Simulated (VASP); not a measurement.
# Find the fault: TaS₂, self-consistent run

TaS₂, P1 (no. 1), 3 atoms in the cell. PBE; PAW potentials Ta_pv, S (PBE set).

The atoms are moved at random off their ideal places.

The run ends normally, but its results are wrong: energy higher by 15.0 meV/atom; forces off by up to 0.0596 eV/Å; pressure 8.20 in place of 8.70 GPa.

The input:

INCAR:
```
PREC = Accurate
ENCUT = 520
EDIFF = 1E-7
ISMEAR = 0
SIGMA = 0.02
LREAL = F
LASPH = F
ALGO = Normal
NELM = 100
ISIF = 2
LWAVE = F
LCHARG = F
LMAXPAW = -1
```

KPOINTS:
```
k-points
0
Gamma
  8 8 4
```

POSCAR:
```
TaS2
1.0
    3.3500000000      0.0000000000      0.0000000000
   -1.6750000000      2.9011851027      0.0000000000
    0.0000000000      0.0000000000      5.8600000000
Ta S
1 2
Direct
   -0.0009970000      0.0045120000      0.0004600000
    0.6642250000      0.3284860000      0.7504020000
    0.3468120000      0.6762980000      0.2520700000
```

Commands:
```
cat potpaw_PBE.64/Ta_pv/POTCAR potpaw_PBE.64/S/POTCAR > POTCAR
mpirun -np 1 vasp_std > vasp.out
```

## Answer

Cause: too many one-centre terms cut. LMAXPAW = -1 leaves out the one-centre corrections inside the PAW spheres.

Changes that mend it:
```
- LASPH = False
- LMAXPAW = -1
+ LASPH = True
```

The working inputs serve as the yardstick here. Their own meshes and cutoffs needn't be converged.

Wall-clock times with 3 atoms in the input: PBE single point (2 runs), 3.3 to 3.8 min each; PBE relaxation, 34 min. They ran on one MPI rank of AMD EPYC 7R43 (Zen 3). Each time covers all that its run computed. The hosts were shared with other jobs, which can slow a run.
